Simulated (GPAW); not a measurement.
Runs of GPAW 26.7.0 on SnTe. It takes space group Fm-3m (No. 225, cubic). Conventional cell: a = 6.302 Å, b = 6.302 Å, c = 6.302 Å, α = 90.00°, β = 90.00°, γ = 90.00°. Te (site symmetry m-3m) is surrounded by 6 Sn at 3.15 Å. Sn (site symmetry m-3m) is surrounded by 6 Te at 3.15 Å. 

```csv
task,level,potentials or basis,cell,smearing,k mesh for the Wannier functions,dis froz max,extra bands,num iter,band path,pressure (GPa),relaxed volume (Å³/atom)
relaxation of cell and atoms,BLYP+D4,"PAW data sets generated in the run's folder for this functional, pw",relaxed to 2 GPa,fermi-dirac 0.05 eV,-,-,-,-,-,2.0,-
band structure,PBEsol,"PAW data sets generated in the run's folder for this functional, pw",as given,fermi-dirac 0.05 eV,-,-,-,-,"GXWKGLUWLK,UX",-0.7,-
single point,PBE,"GPAW PAW data sets (gpaw-data 1.2.1), pw",as given,gaussian 0.03 eV,-,-,-,-,-,1.9,-
relaxation of cell and atoms,LDA,"the program's PAW data sets (release 1.2.1) made for this functional, pw",relaxed to 1 GPa,fermi-dirac 0.05 eV,-,-,-,-,-,1.0,-
single point,PBE,"GPAW PAW data sets (gpaw-data 1.2.1), pw",as given,gaussian 0.029 eV,-,-,-,-,-,1.9,-
single point,PBE,"GPAW PAW data sets (gpaw-data 1.2.1), pw",as given,gaussian 0.012 eV,-,-,-,-,-,1.9,-
band structure,BLYP,"PAW data sets generated in the run's folder for this functional, pw",as given,fermi-dirac 0.05 eV,-,-,-,-,"GXWKGLUWLK,UX",(b),-
relaxation of cell and atoms,revPBE+D4,"the program's PAW data sets (release 1.2.1) made for this functional, pw",relaxed,fermi-dirac 0.05 eV,-,-,-,-,-,0.0,30.90
wannier90,PBE,"GPAW PAW data sets (gpaw-data 1.2.1), other valence, pw",as given,fermi-dirac 0.05 eV,6 × 6 × 6,2,8,0,"GXWKGLUWLK,UX",0.8,-
relaxation of cell and atoms,BLYP+D3(BJ),"PAW data sets generated in the run's folder for this functional, pw",relaxed,fermi-dirac 0.05 eV,-,-,-,-,-,0.0,31.77
relaxation of cell and atoms,revPBE+D3(BJ),"the program's PAW data sets (release 1.2.1) made for this functional, pw",relaxed,fermi-dirac 0.05 eV,-,-,-,-,-,0.0,(a)
```

Alike in all rows: no spin polarisation; k mesh 7 × 7 × 7; cutoff (eV) 600.

**Question.** Estimate the missing entries.

**Answer.** (a) 30.56; (b) 5.8.

Caveats: the real-space grid changes only in steps as the cell moves (some runs).

The runs don't all hold the same shells in valence.

Run times: 11 timed runs behind this (inputs of 2 atoms) took 17 s to 3.4 min of wall time each (median 55 s), on one thread of Arm Neoverse V1 or Intel Xeon 6975P-C (Granite Rapids). For example: PBE single point (3 runs), 17 s each; revPBE+D3(BJ) cell relaxation, 47 s; LDA cell relaxation, 55 s; PBEsol band structure, 69 s; BLYP+D4 cell relaxation, 83 s; revPBE+D4 cell relaxation, 89 s. Each time covers all that its run computed. The hosts were shared with other jobs, which can slow a run.
